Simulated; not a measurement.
# MnAu (Pm-3m): a series of runs

One crystal, MnAu, is run at these levels: PBE, RPBE; tasks: single point.

All numbers are computed with an electronic-structure code; they aren't measurements. Logs are shortened: lines on timing, memory, paths and dates and some standing lists are left out, and cuts for length are marked.

## Step 1: The crystal as given

The structure is cubic, space group Pm-3m (No. 221). The conventional cell has a = 3.208 Å, b = 3.208 Å, c = 3.208 Å, α = 90.00°, β = 90.00°, γ = 90.00°. Au (site symmetry m-3m) has 8 Mn at 2.78 Å as nearest neighbours. Mn (site symmetry m-3m) is surrounded by 8 Au at 2.78 Å.

The cell comes from a database or a generator and needn't be the stable form of this composition.

## Step 2: Single point, PBE, collinear spin, ferromagnetic start

File input.yaml:

```yaml
crystal:
  lattice:
    - [3.20775807, 0.0, 0.0]
    - [0.0, 3.20775807, 0.0]
    - [0.0, 0.0, 3.20775807]
  atoms:
    - { symbol: Au, position: [0.0, 0.0, 0.0] }
    - { symbol: Mn, position: [0.5, 0.5, 0.5], spin: 4.0 }
kpoints:
  mp_grid: { grid: [8, 8, 8] }
scf:
  occupations: { method: gaussian, width: 0.02 }
hamiltonian:
  xc: pbe
  pseudopotentials: { kind: all_electron, lapw: { basis_error: 0.001 } }
magnetization:
  spin_polarized: true
output:
  forces: true
  stress: true
  eigenvalues: true
```

Potentials or basis: all-electron LAPW, scalar-relativistic.

The run is started by

```
dft run input.yaml --threads 2 --pin off --max-ram 6144MiB --backend cpu --events-out ev --progress --plain --runs-dir out
```

What it wrote:

```text
Warning: RAYON_NUM_THREADS=2 ignored (pool sized by the plan → 2); use --threads N
LAPW: plane waves up to 8.131 Å⁻¹, error target 1.0e-3 eV per atom; small_component_spin mean_spin; Mn in spheres of 1.345 Å, 15 of its electrons in bands, Dirac shells []; Au in spheres of 1.433 Å, 43 of its electrons in bands, Dirac shells [] (how accurate: hamiltonian.pseudopotentials.lapw.basis_error, Limitations)
Engine: dft, x86_64-unknown-linux-gnu
Pseudopotentials: kind: all_electron
Pseudopotential: Au, LAPW, valence charge 43, lapw/all_electron/scalar/gaussian/Au, Koelling and Harmon's equation, gaussian nucleus
Pseudopotential: Mn, LAPW, valence charge 15, lapw/all_electron/scalar/gaussian/Mn, Koelling and Harmon's equation, gaussian nucleus
Functional definition: PBE
  parameter kappa = 0.804
  parameter beta = 0.06672455060314922
  exchange = pbe_x(kappa = kappa, mu = beta*pi^2/3)
  correlation = pbe_c(beta = beta)
Crystal: 2 atoms, lattice volume = 33.007 Å³
Basis set: ecut = 251.90268030944299 eV, 305 PW (Γ), exchange–correlation at level 2
Bands: 38, of which v1, the nominal top of the filled ones, is band 29 counted from 1 (28 counted from 0)
Symmetry: 48 space group operations
Space group: Pm-3m (ITA 221), of the structure as read, at distance tolerance 3.2e-5 Å
Magnetic group: BNS 221.92 (UNI 1594), of the structure as read, at distance tolerance 3.2e-5 Å
k-points: 35 of 512
Non-local potential: Au, projectors of the file, none
Non-local potential: Mn, projectors of the file, none
Initial density: superposition of atomic densities (chi_scale 0.1, normalization cell, long waves kept (reshape's long-wave potential 0.00 eV rms))
Starting moments: Σ|m| = 4 μB on 1 of 2 sites
Initial wavefunctions: plane waves of lowest kinetic energy (no species holds an atomic orbital)
Functional: x = pbe(κ = 0.804, μ = 0.2195149727645171), c = pbe(β = 0.06672455060314922)
iter 1 solved again at ethr=2.08e-3 eV; its pass at ethr=1.00e-1 eV (dr2=1.21e0 eV) is discarded
SCF iter   1: F=—  HF=-548753.890264 eV  |F-HF|=—  |Δ(HF+E_count)|=         —  Δρ=2.57e-2 (↑2.20e-2 ↓2.57e-2)  dr2=1.21e0  dr2_m=3.14e-3  M=3.922 μB ∫|m|=4.012 μB  β_m=0.30  ethr=2.08e-3  ⟨swp⟩=2.0  Hψ=16886  notcnv=0
Mixer restart at iter 1: flushing history
preconditioner: auto → Resta (q_TF=auto, 2.997 Å⁻¹)  ε∞=7.0  [insulator: Δε(μ)=0.063 eV  Ē_g=11.233 eV  σ=0.020 eV  W_gap=0.79  n_scr=18 (ndim 8)  ℏωp=27.4 eV  f_vac=0.000  D(μ)=1.37/eV (n_scr^D=6)  ε∞_Penn≈7.0]
spin=Collinear: Resta preconditioning applied to the charge; magnetization (m = ρ↑ − ρ↓) channel mixes plain (no charge-response kernel on spin).
iter 2 solved again at ethr=3.19e-5 eV; its pass at ethr=2.08e-3 eV (dr2=1.85e-2 eV) is discarded
[... 11 lines left out ...]
SCF iter  10: F=—  HF=-548753.019823 eV  |F-HF|=—  |Δ(HF+E_count)|=   2.42e-7  Δρ=1.97e-5 (↑1.23e-5 ↓1.97e-5)  dr2=6.55e-7  dr2_m=8.85e-9  M=4.048 μB ∫|m|=4.227 μB  β_m=0.83  ethr=7.21e-10  ⟨swp⟩=2.4  Hψ=7501  notcnv=0
SCF iter  11: F=—  HF=-548753.019823 eV  |F-HF|=—  |Δ(HF+E_count)|=   1.91e-7  Δρ=6.23e-6 (↑3.99e-6 ↓6.23e-6)  dr2=6.83e-8  dr2_m=8.96e-10  M=4.048 μB ∫|m|=4.227 μB  β_m=0.91  ethr=7.21e-10  ⟨swp⟩=2.3  Hψ=7459  notcnv=0
SCF iter  12: F=-548753.019823 eV  HF=-548753.019823 eV  |F-HF|=1.05e-9  |Δ(HF+E_count)|=   2.22e-8  Δρ=8.19e-7 (↑5.79e-7 ↓8.19e-7)  dr2=1.03e-9  dr2_m=1.58e-11  M=4.048 μB ∫|m|=4.227 μB  ethr=1.18e-10  ⟨swp⟩=2.0  Hψ=7437  notcnv=0
SCF 1 converged in 12 iterations: F = -548753.019823 eV  dr2 = 1.03e-9
SCF converged after 12 iterations
Magnetization: 4.0483 μB (31.0241 up, 26.9759 down)
Absolute magnetization: 4.2273 μB (∫|ρ↑−ρ↓|)
Spin contamination: 0.1412 ħ² per cell (⟨S²⟩ above its minimum at these occupations)
Per-site moments (μB) at R_I (Å): [(0.054470942605405526, 1.4325033438253012), (3.9548099822817555, 1.3454965925938152)]
Free energy (F): -548753.019823 eV
Harris-Foulkes:  -548753.019823 eV  (|F-HF|=1.05e-9)
Internal energy: -548753.019449 eV  (E = F + TS)
E sigma→0 (E₀):  -548753.019636 eV
Entropy (-TS):   -0.000374 eV (-0.187 meV/atom)
Fermi energy:    19.932446 eV
--- Per-component energies (eV) ---
  E_band       = -4258.401317
  E_kinetic    = 621450.082994
  E_xc         = -11339.714180
  E_electrostatic = -1158863.388264  (all electrons and nuclei)
  E_smearing   = -0.000374  (= −TS)
  E_closure    = 0.000000  (closes the sum)
  E_atoms      = -548740.399600  (free atoms, spherical and without spin; not in F)
  Σ components = -548753.019823   (vs F -548753.019823, Δ=0.00e0)
  Basis errors (estimates in eV, not in F): energy 2.8e-4 per atom: plane waves 2.4e-4 (1.2e-4 summed), levels above the bands 0.0e0, relativity 3.3e-8, radial functions 3.7e-5, core shells 1.7e-8; eigenvalues (radial functions only) 3.4e-6; not estimated: angular momenta, meshes, grids; target (lapw.basis_error) 1.0e-3; muffin-tin radii Mn 1.345 Å, Au 1.433 Å
--- Forces (eV/Å), atoms counted from 1 ---
  atom   1  Au    -0.00000000     0.00000000    -0.00000000
  atom   2  Mn    -0.00000000     0.00000000     0.00000000
  max |Σ_I F_I| component: 9.07e-30 eV/Å
--- Stress (GPa, compression-positive) ---
        0.602987      -0.000000       0.000000
       -0.000000       0.602987       0.000000
        0.000000       0.000000       0.602987
  P = ⅓ Tr σ = 0.6030 GPa (6.030 kbar)
--- Band table (eV; the first three rows and the last of 70) ---
  k-point 0 ↑: bands = ["-303.3775", "-303.3775", "-303.3775", "-303.3554", "-303.3554", "-86.0890", "-61.4840", "-59.1342", "-59.1182", "-59.1182", "-59.1182", "-59.1056", "-59.1056", "-59.1056", "-37.4981", "-37.4981", "-37.4981", "-30.2164", "-30.2164", "-30.2164", "10.6638", "13.6378", "13.6378", "15.5759", "15.5759", "15.5759", "17.5214", "17.5214", "18.4244", "18.4244", "18.4244", "26.0994", "26.0994", "26.0994", "31.3977", "33.1572", "33.1572", "37.4499"]
  k-point 1 ↑: bands = ["-303.3775", "-303.3775", "-303.3775", "-303.3554", "-303.3554", "-86.0889", "-61.4838", "-59.1342", "-59.1182", "-59.1182", "-59.1182", "-59.1056", "-59.1056", "-59.1056", "-37.5025", "-37.4976", "-37.4976", "-30.2201", "-30.2163", "-30.2163", "10.9337", "13.7327", "13.7836", "15.5387", "15.5387", "15.6419", "17.4056", "17.5662", "18.2086", "18.2086", "18.3430", "24.5154", "26.6640", "26.6640", "31.9830", "32.9843", "34.4465", "37.1595"]
  k-point 2 ↑: bands = ["-303.3775", "-303.3775", "-303.3775", "-303.3554", "-303.3554", "-86.0886", "-61.4832", "-59.1342", "-59.1182", "-59.1182", "-59.1182", "-59.1057", "-59.1056", "-59.1056", "-37.5132", "-37.4966", "-37.4966", "-30.2292", "-30.2161", "-30.2161", "11.6865", "13.9913", "14.1673", "15.4492", "15.4492", "15.8201", "17.0950", "17.6714", "17.7595", "17.7595", "18.1278", "21.9034", "28.1422", "28.1422", "32.0846", "32.5768", "36.7098", "37.1490"]
  k-point 34 ↓: bands = ["-303.3650", "-303.3650", "-303.3650", "-303.3459", "-303.3459", "-86.0025", "-59.1141", "-59.1008", "-59.1008", "-59.1008", "-59.0905", "-59.0905", "-59.0905", "-57.2642", "-37.4257", "-37.4257", "-37.4257", "-26.1056", "-26.1056", "-26.1056", "14.2373", "14.2373", "14.2373", "16.9657", "16.9657", "18.6644", "18.6644", "18.6644", "22.1482", "22.1482", "23.0428", "26.7526", "26.7526", "26.7526", "27.0403", "27.6310", "27.6310", "27.6310"]
```

Run time: 57 s. Hardware: 2 threads of Intel Xeon at 2.50GHz (Skylake/Cascade Lake), shared host; peak memory 0.52 GiB.

What came out:

- Free energy: -548753.0198 eV
- Pressure: 0.6 GPa
- Band gap on the k mesh: none (metal or under the smearing width)
- Net moment: 4.05 μB per cell
- Absolute moment: 4.23 μB per cell
- Site moments: Au +0.05; Mn +3.95 μB

## Step 3: Single point, RPBE, collinear spin, ferromagnetic start

Edit input.yaml of step 2 so:

```diff
@@ -11,5 +11,5 @@
 scf:
-  occupations: { method: gaussian, width: 0.02 }
+  occupations: { method: gaussian, width: 0.05 }
 hamiltonian:
-  xc: pbe
+  xc: rpbe
   pseudopotentials: { kind: all_electron, lapw: { basis_error: 0.001 } }
```

Potentials or basis: all-electron LAPW, scalar-relativistic.

The run is started by

```
dft run input.yaml --threads 2 --pin off --max-ram 6144MiB --backend cpu --events-out ev --progress --plain --runs-dir out
```

What it wrote:

```text
Warning: RAYON_NUM_THREADS=2 ignored (pool sized by the plan → 2); use --threads N
LAPW: plane waves up to 8.130 Å⁻¹, error target 1.0e-3 eV per atom; small_component_spin mean_spin; Mn in spheres of 1.345 Å, 15 of its electrons in bands, Dirac shells []; Au in spheres of 1.433 Å, 43 of its electrons in bands, Dirac shells [] (how accurate: hamiltonian.pseudopotentials.lapw.basis_error, Limitations)
Engine: dft, x86_64-unknown-linux-gnu
Pseudopotentials: kind: all_electron
Pseudopotential: Au, LAPW, valence charge 43, lapw/all_electron/scalar/gaussian/Au, Koelling and Harmon's equation, gaussian nucleus
Pseudopotential: Mn, LAPW, valence charge 15, lapw/all_electron/scalar/gaussian/Mn, Koelling and Harmon's equation, gaussian nucleus
Functional definition: RPBE
  parameter kappa = 0.804
  parameter beta = 0.06672455060314922
  exchange = rpbe_x(kappa = kappa, mu = beta*pi^2/3)
  correlation = pbe_c(beta = beta)
Crystal: 2 atoms, lattice volume = 33.007 Å³
Basis set: ecut = 251.85712821702194 eV, 305 PW (Γ), exchange–correlation at level 2
Bands: 38, of which v1, the nominal top of the filled ones, is band 29 counted from 1 (28 counted from 0)
Symmetry: 48 space group operations
Space group: Pm-3m (ITA 221), of the structure as read, at distance tolerance 3.2e-5 Å
Magnetic group: BNS 221.92 (UNI 1594), of the structure as read, at distance tolerance 3.2e-5 Å
k-points: 35 of 512
Non-local potential: Au, projectors of the file, none
Non-local potential: Mn, projectors of the file, none
Initial density: superposition of atomic densities (chi_scale 0.1, normalization cell, long waves kept (reshape's long-wave potential 0.00 eV rms))
Starting moments: Σ|m| = 4 μB on 1 of 2 sites
Initial wavefunctions: plane waves of lowest kinetic energy (no species holds an atomic orbital)
Functional: x = rpbe, c = pbe(β = 0.06672455060314922)
iter 1 solved again at ethr=2.00e-3 eV; its pass at ethr=1.00e-1 eV (dr2=1.16e0 eV) is discarded
SCF iter   1: F=—  HF=-548772.835307 eV  |F-HF|=—  |Δ(HF+E_count)|=         —  Δρ=2.47e-2 (↑2.25e-2 ↓2.47e-2)  dr2=1.16e0  dr2_m=3.54e-3  M=3.976 μB ∫|m|=4.065 μB  β_m=0.30  ethr=2.00e-3  ⟨swp⟩=2.0  Hψ=16887  notcnv=0
Mixer restart at iter 1: flushing history
preconditioner: auto → Resta (q_TF=auto, 2.997 Å⁻¹)  ε∞=6.9  [insulator: Δε(μ)=0.061 eV  Ē_g=11.272 eV  σ=0.050 eV  W_gap=0.60  n_scr=18 (ndim 8)  ℏωp=27.4 eV  f_vac=0.000  D(μ)=2.11/eV (n_scr^D=26)  ε∞_Penn≈6.9]
spin=Collinear: Resta preconditioning applied to the charge; magnetization (m = ρ↑ − ρ↓) channel mixes plain (no charge-response kernel on spin).
iter 2 solved again at ethr=3.40e-5 eV; its pass at ethr=2.00e-3 eV (dr2=1.97e-2 eV) is discarded
SCF iter   2: F=—  HF=-548772.035726 eV  |F-HF|=—  |Δ(HF+E_count)|=   8.00e-1  Δρ=9.04e-3 (↑4.84e-3 ↓9.04e-3)  dr2=1.97e-2  dr2_m=8.91e-3  M=4.115 μB ∫|m|=4.228 μB  β_m=0.30  ethr=3.40e-5  ⟨swp⟩=2.0  Hψ=13192  notcnv=0
preconditioner: auto → Kerker (q_TF=auto, 2.997 Å⁻¹)  [metal: Δε(μ)=0.040 eV  Ē_g=11.952 eV  σ=0.050 eV  W_gap=0.42  n_scr=18 (ndim 8)  ℏωp=27.4 eV  f_vac=0.000  D(μ)=2.23/eV (n_scr^D=26)]
spin=Collinear: Kerker preconditioning applied to the charge; magnetization (m = ρ↑ − ρ↓) channel mixes plain (no charge-response kernel on spin).
SCF iter   3: F=—  HF=-548771.993340 eV  |F-HF|=—  |Δ(HF+E_count)|=         —  Δρ=6.54e-3 (↑5.12e-3 ↓6.54e-3)  dr2=1.90e-2  dr2_m=5.65e-3  M=4.125 μB ∫|m|=4.247 μB  β_m=0.62  ethr=3.39e-5  ⟨swp⟩=2.0  Hψ=7577  notcnv=0
the basis was enlarged: its passes take 497.9 KiB over the memory plan, 2 of 2 planned eigensolver slots
SCF iter   4: F=—  HF=-548772.000023 eV  |F-HF|=—  |Δ(HF+E_count)|=   6.68e-3  Δρ=2.78e-3 (↑1.93e-3 ↓2.78e-3)  dr2=5.54e-3  dr2_m=1.51e-4  M=4.092 μB ∫|m|=4.250 μB  β_m=0.56  ethr=3.27e-5  ⟨swp⟩=2.5  Hψ=7642  notcnv=0
SCF iter   5: F=—  HF=-548771.990945 eV  |F-HF|=—  |Δ(HF+E_count)|=   9.08e-3  Δρ=1.11e-3 (↑8.77e-4 ↓1.11e-3)  dr2=1.47e-3  dr2_m=1.77e-5  M=4.109 μB ∫|m|=4.275 μB  β_m=0.55  ethr=9.55e-6  ⟨swp⟩=2.2  Hψ=7498  notcnv=0
SCF iter   6: F=—  HF=-548771.991172 eV  |F-HF|=—  |Δ(HF+E_count)|=   2.27e-4  Δρ=8.37e-4 (↑7.01e-4 ↓8.37e-4)  dr2=9.68e-4  dr2_m=8.79e-6  M=4.106 μB ∫|m|=4.275 μB  β_m=0.77  ethr=2.53e-6  ⟨swp⟩=2.0  Hψ=7438  notcnv=0
SCF iter   7: F=—  HF=-548771.991412 eV  |F-HF|=—  |Δ(HF+E_count)|=   2.39e-4  Δρ=2.80e-4 (↑2.63e-4 ↓2.80e-4)  dr2=1.61e-4  dr2_m=3.95e-7  M=4.104 μB ∫|m|=4.277 μB  β_m=0.80  ethr=1.67e-6  ⟨swp⟩=2.4  Hψ=7267  notcnv=0
SCF iter   8: F=—  HF=-548771.991395 eV  |F-HF|=—  |Δ(HF+E_count)|=   1.68e-5  Δρ=6.05e-5 (↑5.86e-5 ↓6.05e-5)  dr2=8.17e-6  dr2_m=3.97e-8  M=4.103 μB ∫|m|=4.278 μB  β_m=0.90  ethr=2.78e-7  ⟨swp⟩=2.0  Hψ=7439  notcnv=0
SCF iter   9: F=—  HF=-548771.991395 eV  |F-HF|=—  |Δ(HF+E_count)|=   6.51e-7  Δρ=1.99e-5 (↑1.99e-5 ↓1.90e-5)  dr2=9.55e-7  dr2_m=3.01e-9  M=4.103 μB ∫|m|=4.278 μB  β_m=0.95  ethr=1.41e-8  ⟨swp⟩=2.0  Hψ=7440  notcnv=0
SCF iter  10: F=—  HF=-548771.991395 eV  |F-HF|=—  |Δ(HF+E_count)|=   8.57e-8  Δρ=7.85e-6 (↑7.85e-6 ↓7.60e-6)  dr2=1.24e-7  dr2_m=6.87e-11  M=4.103 μB ∫|m|=4.278 μB  β_m=0.98  ethr=1.65e-9  ⟨swp⟩=2.1  Hψ=7442  notcnv=0
SCF iter  11: F=-548771.991395 eV  HF=-548771.991395 eV  |F-HF|=1.27e-8  |Δ(HF+E_count)|=   3.14e-9  Δρ=1.50e-6 (↑1.38e-6 ↓1.50e-6)  dr2=1.87e-9  dr2_m=1.34e-10  M=4.103 μB ∫|m|=4.278 μB  ethr=2.14e-10  ⟨swp⟩=2.4  Hψ=7477  notcnv=0
SCF 1 converged in 11 iterations: F = -548771.991395 eV  dr2 = 1.87e-9
SCF converged after 11 iterations
Magnetization: 4.1034 μB (31.0517 up, 26.9483 down)
Absolute magnetization: 4.2776 μB (∫|ρ↑−ρ↓|)
Spin contamination: 0.1370 ħ² per cell (⟨S²⟩ above its minimum at these occupations)
Per-site moments (μB) at R_I (Å): [(0.05924097928927097, 1.4326123105487754), (4.000126541043349, 1.345387625870341)]
Free energy (F): -548771.991395 eV
Harris-Foulkes:  -548771.991395 eV  (|F-HF|=1.27e-8)
Internal energy: -548771.989346 eV  (E = F + TS)
E sigma→0 (E₀):  -548771.990371 eV
Entropy (-TS):   -0.002049 eV (-1.024 meV/atom)
Fermi energy:    20.054956 eV
--- Per-component energies (eV) ---
  E_band       = -4251.874272
  E_kinetic    = 621484.185724
  E_xc         = -11359.296025
  E_electrostatic = -1158896.879045  (all electrons and nuclei)
  E_smearing   = -0.002049  (= −TS)
  E_closure    = 0.000000  (closes the sum)
  E_atoms      = -548760.270346  (free atoms, spherical and without spin; not in F)
  Σ components = -548771.991395   (vs F -548771.991395, Δ=0.00e0)
  Basis errors (estimates in eV, not in F): energy 2.9e-4 per atom: plane waves 2.4e-4 (1.3e-4 summed), levels above the bands 0.0e0, relativity 2.2e-8, radial functions 4.6e-5, core shells 1.7e-8; eigenvalues (radial functions only) 3.4e-6; not estimated: angular momenta, meshes, grids; target (lapw.basis_error) 1.0e-3; muffin-tin radii Mn 1.345 Å, Au 1.433 Å
--- Forces (eV/Å), atoms counted from 1 ---
  atom   1  Au    -0.00000000    -0.00000000     0.00000000
  atom   2  Mn    -0.00000000     0.00000000     0.00000000
  max |Σ_I F_I| component: 5.13e-30 eV/Å
--- Stress (GPa, compression-positive) ---
        4.889711      -0.000000       0.000000
       -0.000000       4.889711       0.000000
        0.000000       0.000000       4.889711
  P = ⅓ Tr σ = 4.8897 GPa (48.897 kbar)
--- Band table (eV; the first three rows and the last of 70) ---
  k-point 0 ↑: bands = ["-303.2625", "-303.2625", "-303.2625", "-303.2410", "-303.2410", "-85.9396", "-61.5399", "-58.9767", "-58.9613", "-58.9613", "-58.9613", "-58.9491", "-58.9491", "-58.9491", "-37.3780", "-37.3780", "-37.3780", "-30.2086", "-30.2086", "-30.2086", "10.7933", "13.7440", "13.7440", "15.6809", "15.6809", "15.6809", "17.5958", "17.5958", "18.4958", "18.4958", "18.4958", "26.2345", "26.2345", "26.2345", "31.5619", "33.2278", "33.2278", "37.5549"]
  k-point 1 ↑: bands = ["-303.2625", "-303.2625", "-303.2625", "-303.2410", "-303.2410", "-85.9395", "-61.5397", "-58.9767", "-58.9613", "-58.9613", "-58.9613", "-58.9492", "-58.9491", "-58.9491", "-37.3824", "-37.3775", "-37.3775", "-30.2123", "-30.2085", "-30.2085", "11.0631", "13.8391", "13.8897", "15.6447", "15.6447", "15.7473", "17.4801", "17.6405", "18.2809", "18.2809", "18.4143", "24.6470", "26.7973", "26.7973", "32.1256", "33.0558", "34.5436", "37.2611"]
  k-point 2 ↑: bands = ["-303.2625", "-303.2625", "-303.2625", "-303.2410", "-303.2410", "-85.9393", "-61.5392", "-58.9767", "-58.9613", "-58.9613", "-58.9613", "-58.9492", "-58.9491", "-58.9491", "-37.3931", "-37.3765", "-37.3765", "-30.2213", "-30.2083", "-30.2083", "11.8157", "14.0988", "14.2735", "15.5576", "15.5576", "15.9266", "17.1696", "17.7468", "17.8327", "17.8327", "18.1986", "22.0283", "28.2724", "28.2724", "32.2124", "32.6500", "36.8058", "37.2614"]
  k-point 34 ↓: bands = ["-303.2503", "-303.2503", "-303.2503", "-303.2312", "-303.2312", "-85.8496", "-58.9571", "-58.9439", "-58.9439", "-58.9439", "-58.9335", "-58.9335", "-58.9335", "-57.2728", "-37.3004", "-37.3004", "-37.3004", "-26.0212", "-26.0212", "-26.0212", "14.3514", "14.3514", "14.3514", "17.0777", "17.0777", "18.8418", "18.8418", "18.8418", "22.3787", "22.3787", "23.1951", "26.8856", "26.8856", "26.8856", "27.3235", "27.7743", "27.7743", "27.7743"]
```

Run time: 54 s. Hardware: 2 threads of Intel Xeon at 2.50GHz (Skylake/Cascade Lake), shared host; peak memory 0.51 GiB.

Results:

```
Free energy            : -548771.9914 eV
Pressure               : 4.9 GPa
Band gap on the k mesh : none (metal or under the smearing width)
Net moment             : 4.10 μB per cell
Absolute moment        : 4.28 μB per cell
Site moments           : Au +0.06; Mn +4.00 μB
```

Spin-orbit coupling is left out, which matters for the levels of Au.
